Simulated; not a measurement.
Crystal: ZnF2.

```xyz
6
Lattice="4.7048 0.0000 0.0000 0.0000 4.7048 0.0000 0.0000 0.0000 3.1338" Properties=species:S:1:pos:R:3 pbc="T T T"
Zn    2.3524    2.3524    1.5669
Zn    0.0000    0.0000    0.0000
F     3.7751    0.9297    1.5669
F     3.2821    3.2821    0.0000
F     0.9297    3.7751    1.5669
F     1.4227    1.4227    0.0000
```

```yaml
Program: an electronic-structure code
Task: relaxation of cell and atoms
Functional: LDA
Potentials_or_basis: built-in PAW
Cutoff: "420 eV (not typed: the program's choice for these potentials)"
k_mesh: 6 × 6 × 9
Occupations: fermi-dirac, width 0.05 eV
Spin: no spin polarisation
```

At the start: volume 11.56 Å³/atom.

**Question.** Where does the relaxation end?

**Answer.** It ends after 8 steps and the volume is 11.04 Å³/atom (-4.5 %); space group P4_2/mnm (No. 136, to 0.05 Å).

The path:
```tsv
step	energy change (eV)	largest force (eV/Å)	volume (Å³)
1	0.0000	0.1115	69.37
2	-0.0547	0.0590	67.76
3	-0.0773	0.0075	66.33
4	-0.0766	0.0012	66.43
5	-0.0766	0.0004	66.44
6	-0.0595	0.0003	66.44
7	-0.0614	0.0003	66.22
8	-0.0604	0.0002	66.22
```

Final structure:
```cif
data_structure
_symmetry_space_group_name_H-M 'P 1'
_symmetry_Int_Tables_number 1
_cell_length_a 4.6306
_cell_length_b 4.6306
_cell_length_c 3.0881
_cell_angle_alpha 90.000
_cell_angle_beta 90.000
_cell_angle_gamma 90.000
_cell_volume 66.22
loop_
_atom_site_label
_atom_site_type_symbol
_atom_site_fract_x
_atom_site_fract_y
_atom_site_fract_z
_atom_site_occupancy
Zn1 Zn 0.50000 0.50000 0.50000 1
Zn2 Zn 0.00000 0.00000 0.00000 1
F1 F 0.80328 0.19672 0.50000 1
F2 F 0.69672 0.69672 0.00000 1
F3 F 0.19672 0.80328 0.50000 1
F4 F 0.30328 0.30328 0.00000 1
```

Caveat: the plane-wave basis is chosen anew once the cell has moved, so the energies of steps on either side of that aren't comparable; the pressure holds a Pulay correction of +1.2 GPa for the finite cutoff; the PAW data sets come from PBE, with cores solved anew for the run's functional, which leaves a small shift of forces and pressure.

Cost: the LDA cell relaxation behind this (6 atoms in its input) took 33 s of wall time on 2 threads of Intel Xeon at 2.7 GHz, with a peak memory of 0.42 GiB. Command: `dft run input.yaml --threads 2 --pin off --max-ram 5632MiB --backend cpu --events-out ev --progress --plain --runs-dir out`. The host was shared with other jobs. The program was a development build.
